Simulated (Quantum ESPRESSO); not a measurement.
Runs of Quantum ESPRESSO 7.5 on NbIn2Se2. The cell holds a slab with vacuum, 5 atoms: a = 3.460 Å, b = 3.460 Å, c = 24.308 Å, α = 90.00°, β = 90.00°, γ = 120.00°. 

| level | form of the LDA correlation | gap on the mesh (eV) | largest force (eV/Å) | work function (eV) |
| --- | --- | --- | --- | --- |
| PBEsol | - | none | (d) | 3.60 |
| revPBE | - | none | 0.25 | 3.35 |
| RPBE | - | none | (b) | 3.33 |
| LDA | PZ81 | none | 0.42 | 3.83 |
| rev-vdW-DF2 | - | none | 0.28 | (a) |
| AM05 | - | none | (c) | 3.48 |
| WC | - | none | 0.33 | 3.59 |
| PBE | - | none | 0.23 | 3.48 |

Alike in all rows: task work function; potentials or basis SG15 PBE 1.2; no spin polarisation; cell as given; k mesh 9 × 9 × 1; cutoff (eV) 952; smearing fermi-dirac 0.05 eV.

Fill in the values left out.

(a) 3.68; (b) 0.26; (c) 0.31; (d) 0.34.

Caveats: the potentials were made for another functional, which shifts forces and pressure (some runs).

A k mesh can miss the band edges, and the runs leave out spin-orbit coupling on In, Nb, Se.

A gap of «none» marks a metal or a gap under the smearing width.

Timing: 8 timed runs behind this needed 1.7 to 5.4 min of wall time each (median 1.9 min), on 2 MPI ranks of Arm Neoverse V2. The hosts were shared with other jobs.
